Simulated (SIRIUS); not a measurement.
# ZrN (P6_3/mmc) in SIRIUS: equation of state

How stiff is ZrN in PBEsol, and what volume does it want? The cell is scaled to several volumes.

All numbers are computed with SIRIUS 7.12.0; they aren't measurements. Logs are shortened: lines on timing, memory, paths and dates and some standing lists are left out, and cuts for length are marked. The log counts tension as positive stress, the text compression.

### 1 The crystal as given

It takes space group P6_3/mmc (No. 194, hexagonal). Conventional cell: a = 3.187 Å, b = 3.187 Å, c = 5.490 Å, α = 90.00°, β = 90.00°, γ = 120.00°. Around Zr (site symmetry -6m2) lie 6 N at 2.30 Å. N (site symmetry -3m) is surrounded by 6 Zr at 2.30 Å.

The cell comes from a database or a generator and needn't be the stable form of this composition.

### 2 Equation of state, PBEsol, 11.35 Å³/atom (volume scaled by 0.94)

The input, sirius.json:

```json
{
  "control": {
    "processing_unit": "cpu",
    "std_evp_solver_name": "lapack",
    "gen_evp_solver_name": "lapack",
    "verbosity": 2,
    "print_forces": false,
    "ortho_rf": true,
    "use_second_variation": true,
    "rmt_max": 3.0,
    "num_bands_to_print": 24,
    "save_wf": true
  },
  "parameters": {
    "electronic_structure_method": "full_potential_lapwlo",
    "xc_functionals": ["XC_GGA_X_PBE_SOL", "XC_GGA_C_PBE_SOL"],
    "core_relativity": "dirac",
    "valence_relativity": "iora",
    "num_fv_states": 30,
    "smearing": "fermi_dirac",
    "smearing_width": 0.0018374661,
    "pw_cutoff": 23,
    "gk_cutoff": 4.38,
    "lmax_apw": 13,
    "lmax_rho": 8,
    "lmax_pot": 8,
    "num_mag_dims": 0,
    "auto_rmt": 0,
    "ngridk": [10, 10, 5],
    "shiftk": [0, 0, 0],
    "num_dft_iter": 80,
    "energy_tol": 1e-07,
    "density_tol": 1e-05,
    "use_symmetry": true
  },
  "settings": {"tol_ne": 1e-10},
  "iterative_solver": {"type": "exact"},
  "mixer": {"type": "anderson", "beta": 0.5, "max_history": 8},
  "unit_cell": {
    "lattice_vectors": [[5.9000689816, 0.0, 0.0], [-2.950034491, 5.1096096221, 0.0], [0.0, 0.0, 10.1631279943]],
    "atom_types": ["N", "Zr"],
    "atom_files": {"N": "N.json", "Zr": "Zr.json"},
    "atoms": {
      "N": [[0.0, 0.0, 0.5], [0.0, 0.0, 0.0]],
      "Zr": [[0.6666666667, 0.3333333333, 0.75], [0.3333333333, 0.6666666667, 0.25]]
    }
  }
}
```

The input, N.json:

```json
{
  "name": "nitrogen",
  "symbol": "N",
  "number": 7,
  "mass": 14.0067,
  "rmin": 1e-06,
  "rmt": 1.6,
  "nrmt": 800,
  "rinf": 13.03,
  "core": "1s",
  "valence": [
    {"basis": [{"enu": 0.27, "dme": 0, "n": 0, "auto": 0}, {"enu": 0.27, "dme": 1, "n": 0, "auto": 0}]},
    {"l": 0, "n": 1, "basis": [{"enu": 0.2147, "dme": 0, "n": 0, "auto": 0}]},
    {"l": 1, "n": 2, "basis": [{"enu": 0.37, "dme": 0, "n": 0, "auto": 0}]},
    {"l": 2, "n": 3, "basis": [{"enu": 0.37, "dme": 0, "n": 0, "auto": 0}]},
    {"l": 3, "n": 4, "basis": [{"enu": 0.37, "dme": 0, "n": 0, "auto": 0}]}
  ],
  "lo": [
    {
      "l": 0,
      "basis": [{"enu": 0.2147, "dme": 0, "n": 0, "auto": 0}, {"enu": 0.2147, "dme": 1, "n": 0, "auto": 0}]
    },
    {
      "l": 0,
      "basis": [{"enu": 0.2147, "dme": 1, "n": 0, "auto": 0}, {"enu": 0.2147, "dme": 2, "n": 0, "auto": 0}]
    },
    {
      "l": 0,
      "basis": [{"enu": 0.2147, "dme": 0, "n": 0, "auto": 0}, {"enu": 4.9022, "dme": 0, "n": 0, "auto": 0}]
    },
    {"l": 1, "basis": [{"enu": 0.37, "dme": 0, "n": 0, "auto": 0}, {"enu": 0.37, "dme": 1, "n": 0, "auto": 0}]},
    {"l": 1, "basis": [{"enu": 0.37, "dme": 1, "n": 0, "auto": 0}, {"enu": 0.37, "dme": 2, "n": 0, "auto": 0}]},
    {"l": 1, "basis": [{"enu": 0.37, "dme": 0, "n": 0, "auto": 0}, {"enu": 5.7606, "dme": 0, "n": 0, "auto": 0}]},
    {"l": 2, "basis": [{"enu": 0.37, "dme": 0, "n": 0, "auto": 0}, {"enu": 0.37, "dme": 1, "n": 0, "auto": 0}]},
    {"l": 2, "basis": [{"enu": 0.37, "dme": 1, "n": 0, "auto": 0}, {"enu": 0.37, "dme": 2, "n": 0, "auto": 0}]},
    {"l": 2, "basis": [{"enu": 0.37, "dme": 0, "n": 0, "auto": 0}, {"enu": 6.4638, "dme": 0, "n": 0, "auto": 0}]},
    {"l": 3, "basis": [{"enu": 0.37, "dme": 0, "n": 0, "auto": 0}, {"enu": 0.37, "dme": 1, "n": 0, "auto": 0}]}
  ],
  "free_atom": [... radial grid and density of the free atom, the start of the SCF ...]
}
```

The input, Zr.json:

```json
{
  "name": "zirconium",
  "symbol": "Zr",
  "number": 40,
  "mass": 91.224,
  "rmin": 1e-06,
  "rmt": 2.54,
  "nrmt": 800,
  "rinf": 17.42,
  "core": "1s2s2p3s3p3d",
  "valence": [
    {"basis": [{"enu": 0.27, "dme": 0, "n": 0, "auto": 0}, {"enu": 0.27, "dme": 1, "n": 0, "auto": 0}]},
    {"l": 0, "n": 1, "basis": [{"enu": 0.37, "dme": 0, "n": 0, "auto": 0}]},
    {"l": 1, "n": 2, "basis": [{"enu": 0.37, "dme": 0, "n": 0, "auto": 0}]},
    {"l": 2, "n": 3, "basis": [{"enu": 0.37, "dme": 0, "n": 0, "auto": 0}]},
    {"l": 3, "n": 4, "basis": [{"enu": 0.37, "dme": 0, "n": 0, "auto": 0}]}
  ],
  "lo": [
    {"l": 0, "basis": [{"enu": 0.37, "dme": 0, "n": 0, "auto": 0}, {"enu": 0.37, "dme": 1, "n": 0, "auto": 0}]},
    {
      "l": 0,
      "basis": [{"enu": -1.4912, "dme": 0, "n": 4, "auto": 1}, {"enu": -1.4912, "dme": 1, "n": 4, "auto": 1}]
    },
    {
      "l": 0,
      "basis": [{"enu": -1.4912, "dme": 1, "n": 4, "auto": 1}, {"enu": 0.37, "dme": 0, "n": 0, "auto": 0}]
    },
    {"l": 0, "basis": [{"enu": 0.37, "dme": 0, "n": 0, "auto": 0}, {"enu": 2.85, "dme": 0, "n": 0, "auto": 0}]},
    {"l": 1, "basis": [{"enu": 0.37, "dme": 0, "n": 0, "auto": 0}, {"enu": 0.37, "dme": 1, "n": 0, "auto": 0}]},
    {
      "l": 1,
      "basis": [{"enu": -0.6859, "dme": 0, "n": 4, "auto": 1}, {"enu": -0.6859, "dme": 1, "n": 4, "auto": 1}]
    },
    {
      "l": 1,
      "basis": [{"enu": -0.6859, "dme": 1, "n": 4, "auto": 1}, {"enu": 0.37, "dme": 0, "n": 0, "auto": 0}]
    },
    {"l": 1, "basis": [{"enu": 0.37, "dme": 0, "n": 0, "auto": 0}, {"enu": 3.222, "dme": 0, "n": 0, "auto": 0}]},
    {"l": 2, "basis": [{"enu": 0.37, "dme": 0, "n": 0, "auto": 0}, {"enu": 0.37, "dme": 1, "n": 0, "auto": 0}]},
    {"l": 2, "basis": [{"enu": 0.37, "dme": 1, "n": 0, "auto": 0}, {"enu": 0.37, "dme": 2, "n": 0, "auto": 0}]},
    {"l": 2, "basis": [{"enu": 0.37, "dme": 0, "n": 0, "auto": 0}, {"enu": 2.788, "dme": 0, "n": 0, "auto": 0}]},
    {"l": 3, "basis": [{"enu": 0.37, "dme": 0, "n": 0, "auto": 0}, {"enu": 0.37, "dme": 1, "n": 0, "auto": 0}]},
    {"l": 3, "basis": [{"enu": 0.37, "dme": 0, "n": 0, "auto": 0}, {"enu": 3.067, "dme": 0, "n": 0, "auto": 0}]}
  ],
  "free_atom": [... radial grid and density of the free atom, the start of the SCF ...]
}
```

The input, sirius_start.json:

```json
{
  "control": {
    "processing_unit": "cpu",
    "std_evp_solver_name": "lapack",
    "gen_evp_solver_name": "lapack",
    "verbosity": 1,
    "print_forces": false,
    "ortho_rf": true,
    "use_second_variation": true,
    "rmt_max": 3.0,
    "num_bands_to_print": 24,
    "save_wf": false
  },
  "parameters": {
    "electronic_structure_method": "full_potential_lapwlo",
    "xc_functionals": ["XC_LDA_X", "XC_LDA_C_PW"],
    "core_relativity": "dirac",
    "valence_relativity": "iora",
    "num_fv_states": 30,
    "smearing": "fermi_dirac",
    "smearing_width": 0.0055123983,
    "pw_cutoff": 23,
    "gk_cutoff": 3.5,
    "lmax_apw": 13,
    "lmax_rho": 8,
    "lmax_pot": 8,
    "num_mag_dims": 0,
    "auto_rmt": 0,
    "ngridk": [4, 4, 2],
    "shiftk": [0, 0, 0],
    "num_dft_iter": 30,
    "energy_tol": 0.01,
    "density_tol": 0.05,
    "use_symmetry": true
  },
  "settings": {"tol_ne": 1e-10},
  "iterative_solver": {"type": "exact"},
  "mixer": {"type": "anderson", "beta": 0.5, "max_history": 8},
  "unit_cell": {
    "lattice_vectors": [[5.9000689816, 0.0, 0.0], [-2.950034491, 5.1096096221, 0.0], [0.0, 0.0, 10.1631279943]],
    "atom_types": ["N", "Zr"],
    "atom_files": {"N": "N.json", "Zr": "Zr.json"},
    "atoms": {
      "N": [[0.0, 0.0, 0.5], [0.0, 0.0, 0.0]],
      "Zr": [[0.6666666667, 0.3333333333, 0.75], [0.3333333333, 0.6666666667, 0.25]]
    }
  }
}
```

Potentials or basis: all-electron FP-LAPW, apw+lo standard.

Launch:

```bash
$ OMP_NUM_THREADS=1 sirius.scf --input=sirius_start.json --output=start.json
$ OMP_NUM_THREADS=1 sirius.scf --input=sirius.json --output=output.json --task=1
```

Output:

```text
[info] SIRIUS version : 7.12.0
[info] number of MPI ranks           : 1
[info] MPI grid                      : 1 1
[info] maximum number of OMP threads : 1
[fft] FFT context for density and potential
[fft] =====================================
[fft]   plane wave cutoff                     : 23
[fft]   grid size                             : 48 48 80   total : 184320
[fft]   grid limits                           : -23 24   -23 24   -39 40
[fft]   number of G-vectors within the cutoff : 62943
[fft]   number of G-shells                    : 3129
[fft] FFT context for coarse grid
[fft] =====================================
[fft]   plane wave cutoff                     : 8.76
[fft]   grid size                             : 20 20 32   total : 12800
[fft]   grid limits                           : -9 10   -9 10   -15 16
[fft]   number of G-vectors within the cutoff : 3479
[fft]   number of G-shells                    : 225
[unit cell] lattice vectors
[unit cell]   a1 :       5.9000689816      0.0000000000      0.0000000000
[unit cell]   a2 :      -2.9500344910      5.1096096221      0.0000000000
[unit cell]   a3 :       0.0000000000      0.0000000000     10.1631279943
[unit cell] reciprocal lattice vectors
[unit cell]   b1 :       1.0649342112      0.6148400536     -0.0000000000
[unit cell]   b2 :       0.0000000000      1.2296801071      0.0000000000
[unit cell]   b3 :       0.0000000000     -0.0000000000      0.6182334130
[unit cell] unit cell volume :       306.38832007 [a.u.^3]
[unit cell] 1/sqrt(omega)    :         0.05712996
[unit cell] MT volume        :       171.59851569 (56.01%)
[unit cell] IT volume        :       134.78980438 (43.99%)
[unit cell] number of atom types : 2
[unit cell] type id : 0 symbol :  N mt_radius :   1.600000 num_atoms : 2
[unit cell] type id : 1 symbol : Zr mt_radius :   2.540000 num_atoms : 2
[unit cell] total number of atoms : 4
[unit cell] number of symmetry classes : 2
[unit cell] atom id  type id  class id             position                      vector_field
[... 368 lines left out ...]
[diagonalize] ik:    4   -1.322874   -1.320418   -0.551012   -0.539058   -0.534455   -0.517828   -0.514406   -0.508438   -0.069309   -0.066134    0.201561    0.272704    0.273005    0.276300    0.357195    0.375967    0.392007    0.553725    0.573392    0.597686    0.618765    0.629733    0.663272    0.667670
[diagonalize] ...
[diagonalize] ik:   37   -1.321396   -1.320834   -0.552661   -0.549028   -0.523027   -0.518937   -0.515893   -0.512964   -0.070815   -0.066174    0.240150    0.254325    0.269711    0.300034    0.307992    0.330320    0.450267    0.485037    0.608627    0.618507    0.643568    0.651620    0.657040    0.688367
[diagonalize] ik:   38   -1.322716   -1.321774   -0.543196   -0.542553   -0.523061   -0.521302   -0.514832   -0.512704   -0.069646   -0.067074    0.246262    0.262423    0.275220    0.298111    0.321274    0.329699    0.433338    0.471744    0.589832    0.594130    0.629092    0.636636    0.658116    0.674851
[diagonalize] ik:   39   -1.321406   -1.320829   -0.547558   -0.545164   -0.527110   -0.524634   -0.516257   -0.513176   -0.068857   -0.064214    0.232383    0.244715    0.277640    0.304954    0.318233    0.333620    0.448289    0.481190    0.591074    0.607720    0.658542    0.658756    0.671578    0.683307
[diagonalize] ik:   40   -1.320858   -1.320512   -0.549352   -0.545780   -0.529676   -0.526104   -0.515656   -0.513448   -0.069584   -0.062197    0.227970    0.236987    0.277271    0.306292    0.319168    0.334546    0.461442    0.489922    0.587856    0.605231    0.658226    0.660860    0.676918    0.681861
[diagonalize] ik:   41   -1.320630   -1.320411   -0.544678   -0.541986   -0.535050   -0.532655   -0.515074   -0.513677   -0.068770   -0.060270    0.223248    0.228348    0.282929    0.309432    0.325585    0.334395    0.471832    0.490689    0.575375    0.589256    0.663949    0.671435    0.679225    0.684814
[generate_core_charge_density] atom class : 0
[generate_core_charge_density]   n,l,k : 1 0 1  energy :         -13.32671374
[generate_core_charge_density] atom class : 1
[generate_core_charge_density]   n,l,k : 1 0 1  energy :        -653.66720812
[generate_core_charge_density]   n,l,k : 2 0 1  energy :         -89.97043964
[generate_core_charge_density]   n,l,k : 2 1 1  energy :         -82.31696336
[generate_core_charge_density]   n,l,k : 2 1 2  energy :         -79.16483934
[generate_core_charge_density]   n,l,k : 3 0 1  energy :         -14.16153293
[generate_core_charge_density]   n,l,k : 3 1 1  energy :         -11.31321073
[generate_core_charge_density]   n,l,k : 3 1 2  energy :         -10.81108755
[generate_core_charge_density]   n,l,k : 3 2 2  energy :          -5.78501467
[generate_core_charge_density]   n,l,k : 3 2 3  energy :          -5.69325334
[... 23 lines left out ...]
[find] valence_eval_sum               :      -7.19296943
[find] core_eval_sum                  :   -4292.78711442
[find] kinetic energy                 :    7542.47336222
[find] enuc                           :   -8843.15307206
[find] <rho|V^{XC}>                   :    -312.64646552
[find] <rho|E^{XC}>                   :    -238.18331041
[find] <mag|B^{XC}>                   :       0.00000000
[find] <rho|V^{H}>                    :  -11529.80698040
[find] smearing (-TS)                 :      -0.00032957
[find] SCF correction                 :      -0.00005387
[find] Total energy                   :   -7303.76656431 (Ha),  -14607.53312862 (Ry)
[find] Free energy (E-TS)             :   -7303.76689389 (Ha),  -14607.53378777 (Ry)
[find] band gap (eV)                  :       0.00000000
[find] Efermi                         :       0.48136247
[find] iteration : 6, RMS (target) : 4.6415e-06 (1.0000e-05) , energy difference (target) : -5.5034e-09 (1.0000e-07)
[find] converged after 7 SCF iterations!
Warning in function "check_num_electrons" at src/density/density.cpp:1179
wrong number of electrons
  obtained value : 94
  target value : 94
  difference : 1.61783e-05
  total core leakage : 1.23874e-05
    atom class : 0, core leakage : 1.6417e-06
    atom class : 1, core leakage : 4.55198e-06
[find] Charges and magnetic moments
[find] --------------------------------------------------------------------------------
[find] atom      charge    core leakage
[find] --------------------------------------------------------------------------------
[find]    0    5.995807    1.641699e-06
[find]    1    5.995807    1.641699e-06
[find]    2   38.161370    4.551977e-06
[find]    3   38.161370    4.551977e-06
[find] total core leakage    : 1.23873530e-05
[find] interstitial charge   : 5.685629
[find] total charge          : 93.999984
[find] Energy
[find] --------------------------------------------------------------------------------
[find] valence_eval_sum               :      -7.19296943
[find] core_eval_sum                  :   -4292.78711442
[find] kinetic energy                 :    7542.47336222
[find] enuc                           :   -8843.15307206
[find] <rho|V^{XC}>                   :    -312.64646552
[find] <rho|E^{XC}>                   :    -238.18331041
[find] <mag|B^{XC}>                   :       0.00000000
[find] <rho|V^{H}>                    :  -11529.80698040
[find] smearing (-TS)                 :      -0.00032957
[find] SCF correction                 :      -0.00005387
[find] Total energy                   :   -7303.76656431 (Ha),  -14607.53312862 (Ry)
[find] Free energy (E-TS)             :   -7303.76689389 (Ha),  -14607.53378777 (Ry)
[find] band gap (eV)                  :       0.00000000
[find] Efermi                         :       0.48136247
```

It took 5.7 min on 1 thread of Intel Xeon at 2.50GHz (Skylake/Cascade Lake), shared host; peak memory 0.97 GiB.

What came out:

```yaml
Free_energy: -198745.6220 eV
Band_gap_on_the_k_mesh: none (metal or under the smearing width)
All_electrons_inside_the_program's_atomic_spheres: Zr 38.16; N 6.00 (radii N 1.6, Zr 2.54 bohr)
```

(Part 1 of 3 ends here.)
